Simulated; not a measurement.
# The polar optical mode of MgSe at 12 GPa, worked through

Level of theory: DFT LDA, scalar-relativistic, plane waves, PAW. Settings: 420 eV plane-wave cutoff, Γ-centred 8×8×8 mesh, fixed occupations. No spin polarisation. Phonons by linear response, acoustic sum rule imposed.

The cell, relaxed at 12 GPa:
```xyz
2
Lattice="0.0000 2.7764 2.7764 2.7764 0.0000 2.7764 2.7764 2.7764 0.0000" Properties=species:S:1:pos:R:3 pbc="T T T"
Mg    0.0000    0.0000    0.0000
Se    1.3882    1.3882    1.3882
```

Other phases may be more stable at this pressure.

Linear response gives ν_TO = 354.1 cm⁻¹, Born charges ±1.758 e (positive on Mg) and ε∞ = 4.853. The primitive cell holds 42.802 Å³, and the masses are 24.305 and 78.971 amu.

Question: Find ν_LO and the static dielectric constant.

Answer: The long-wave field adds a restoring force: ω_LO² − ω_TO² = Z*²e²/(ε_vac ε∞ μV). In these units ν_LO² − ν_TO² = 4.92064×10⁷ Z*²/(μ V ε∞) cm⁻², with μ = m₁m₂/(m₁ + m₂) = 18.585 amu: 39394 cm⁻². So ν_LO = √(354.1² + 39394) = 406.0 cm⁻¹, and the run gives 405.9. Lyddane–Sachs–Teller then gives ε0 = ε∞ (ν_LO/ν_TO)² = 6.38, against 6.38 in the run (it forms both from the same three quantities, so the match checks the arithmetic only). Between ν_TO and ν_LO the dielectric function is negative and an undamped crystal reflects fully: a reststrahlen band from 24.6 to 28.2 μm.

Question: What do the Clausius–Mossotti polarisability and the Szigeti charge come to?

Answer: With the Lorentz local field, α = (3V/4π)(ε∞ − 1)/(ε∞ + 2) = 5.75 Å³ for the pair, and e_S = 3Z*/(ε∞ + 2) = 0.77 e. The Born charge includes the electrons' response to the dipole's own local field, and e_S takes that enhancement out. The Lorentz field assumes point-like polarisable ions, a poor picture once ε∞ is this large, since the electron clouds then overlap or are shared, so both numbers are formal here.

Question: How strongly does a slow electron couple to the LO mode?

Answer: For one isotropic parabolic band, Fröhlich's constant is α_F = (1/ε∞ − 1/ε0) √(m* Ry/ħω_LO), with Ry = 13.606 eV, ħω_LO = 50.3 meV and m* in free-electron masses: α_F = 0.0493 × 16.44 × √m* = 0.81 √m*. The band mass isn't part of this run; for m* = 0.1, 0.3 and 1 it gives 0.26, 0.44, 0.81. In weak coupling the polaron lies α_F ħω_LO below the band edge (22 meV at m* = 0.3) with a mass m*(1 + α_F/6); past α_F of about 5 or 6 that expansion fails. A semilocal functional's ε∞ tends to be too large, which taken alone lowers α_F.

This zinc-blende form isn't the usual stable structure of the compound at low pressure.

Cost: the LDA phonon run behind this took 1.8 min on one thread (processor not recorded). The command was `dft run input.yaml --threads 1 --pin off --max-ram 1228MiB --backend cpu --events-out ev --progress --plain --runs-dir out`. The program was a development build.
